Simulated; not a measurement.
Ti2C:

```xyz
3
Lattice="1.5407 0.8895 4.8138 -1.5407 0.8895 4.8138 0.0000 -1.7790 4.8138" Properties=species:S:1:pos:R:3 pbc="T T T"
Ti    0.0000    0.0000   10.8960
Ti    0.0000    0.0000    3.5453
C     0.0000    0.0000    7.2207
```

The cell comes from a database or a generator and needn't be the stable form of this composition.

Program: an electronic-structure code. Alike in all runs: potentials or basis all-electron LAPW, scalar-relativistic; no spin polarisation; cell as given; k mesh 10 × 10 × 10; smearing fermi-dirac 0.05 eV.

Question: Order these runs on this cell by their pressure, lowest first.
A. level LDA; cutoff (eV) 297; basis error allowed 0.002 eV/atom
B. level r2SCAN; cutoff (eV) 297; basis error allowed 0.002 eV/atom
C. level PBEsol; cutoff (eV) 323; basis error allowed 0.001 eV/atom

Answer: A (-9.2 GPa), C (-4.7 GPa), B (-0.5 GPa).

Not every run made on this cell is shown here.

Run times: 3 timed runs behind this (inputs of 3 atoms) took 20 to 26 s of wall time each, on 2 threads of Arm Neoverse V1 or Intel Xeon Platinum 8259CL (Skylake/Cascade Lake). The hosts were shared, so the times are rough. The program was a development build.
